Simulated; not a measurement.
**Questions on the electronic state of YNi**

The cell (8 atoms) is YNi as an experimental structure (space group Pnma). Source: COD entry 2106095, which need not be the ambient phase.

```
Y Ni
1.0
     7.15600    0.00000    0.00000
     0.00000    4.12400    0.00000
     0.00000    0.00000    5.51500
Y Ni
4 4
Direct
  0.17980 0.25000 0.13250
  0.32020 0.75000 0.63250
  0.67980 0.25000 0.36750
  0.82020 0.75000 0.86750
  0.03570 0.25000 0.62330
  0.46430 0.75000 0.12330
  0.53570 0.25000 0.87670
  0.96430 0.75000 0.37670
```

Atoms are numbered from 1 in the order listed.

Computed with an electronic-structure code, DFT, PBE, PAW, plane waves, scalar-relativistic.

```yaml
plane_wave_cutoff: 420 eV
k_point_mesh: 4×7×5 (Γ-centred)
occupations: Fermi–Dirac smearing, 0.1 eV
valence_electrons: 116
```

“Lowest” means lowest among the runs made in this cell.

Problem. The cell was converged 5 times from various starts and settings. Describe the lowest state found.

Solution. Non-magnetic, no gap on the k-mesh.

Timing: the run behind this (8 atoms in its input) needed 51 s of wall time on 2 threads (processor not recorded). The program was a development build.
